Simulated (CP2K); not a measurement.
The system is TlCl.

```
Tl Cl
1.0
     3.83400    0.00000    0.00000
     0.00000    3.83400    0.00000
     0.00000    0.00000    3.83400
Tl Cl
1 1
Cartesian
  0.0000 0.0000 0.0000
  1.9170 1.9170 1.9170
```

Program: CP2K 2026.2. Alike in all runs: task band structure; potentials or basis POTENTIAL_UZH Tl GTH-PBE-q13, Cl GTH-PBE-q7; TZVP-MOLOPT-PBE-GTH basis; no spin polarisation; cell as given; k mesh 7 × 7 × 7; smearing fermi-dirac 0.05 eV.

Question: Order these runs on this cell by their pressure, lowest first.
A. level BLYP
B. level PW91
C. level LDA
D. level vdW-DF-cx; cutoff of the non-local correlation (Ry) 300

Answer: C (-2.7 GPa), D (-0.8 GPa), B (1.2 GPa), A (3.8 GPa).

Caveats: the potentials were made for another functional, which shifts forces and pressure; the basis of atomic orbitals isn't converged, which shifts pressures, moduli and gaps.

Runs at the PBE level aren't shown here.

Wall times with 2 atoms in the input: LDA band structure, 20 s; PW91 band structure, 22 s; BLYP band structure, 23 s; vdW-DF-cx band structure, 25 s. They ran on one thread of Arm Neoverse V2. This isn't a like-for-like benchmark. The hosts were shared with other jobs, which can slow a run.
